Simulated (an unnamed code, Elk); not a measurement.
**ZnSe: Kohn–Sham core eigenvalues**

```
CELL_PARAMETERS angstrom
3.98000 0.00000 0.00000
-1.99000 3.44678 0.00000
0.00000 0.00000 6.53000
ATOMIC_POSITIONS crystal
Zn 0.33333 0.66667 0.00000
Zn 0.66667 0.33333 0.50000
Se 0.33333 0.66667 0.38500
Se 0.66667 0.33333 0.88500
```

Atom numbers follow the list: Zn1, Zn2, Se3, Se4.

The cell is COD entry 9008879, as deposited and not checked against the literature; nothing was relaxed.

Computed with DFT, PBE, all-electron APW+lo, Dirac cores, scalar-relativistic bands in Elk 11.2.3 with local patches.

Sampling and basis: a Γ-centred 8×8×5 k mesh, Fermi–Dirac smearing of 0.0272 eV, R·Kmax = 8 on the mean sphere radius, lmax = 10, no spin polarisation; the unnamed code's LAPW agrees with Elk's plain run of this crystal within 0.15 eV in the gap (where the two part, Elk's levels and gaps are left out).

Levels are Kohn–Sham eigenvalues in eV below the valence-band top. Cores are solved by the Dirac equation on point nuclei, without Breit or QED terms; the bands are scalar-relativistic. These are initial-state values: measured binding energies are usually larger (except deep s levels of the heaviest atoms), while splittings and shifts carry over better.

Zn1 (sphere radius 2.10 bohr, 28.33 e inside): 1s 9519.5, 2s 1154.01, 2p1/2 1015.79, 2p3/2 991.92, 3s 125.27
Se3 (sphere radius 2.10 bohr, 31.63 e inside): 1s 12494.8, 2s 1600.25, 2p1/2 1434.90, 2p3/2 1393.14, 3s 207.21, 3p1/2 150.67, 3p3/2 144.80

(1) What are the spin–orbit splittings of the core shells of Zn1?

Answers

(1) 2p 23.9 eV.

Wall time with 4 atoms in the input: unnamed code, 2.4 min, on one thread (processor not recorded). Time covers all that its run computed. The unnamed code was a development build.
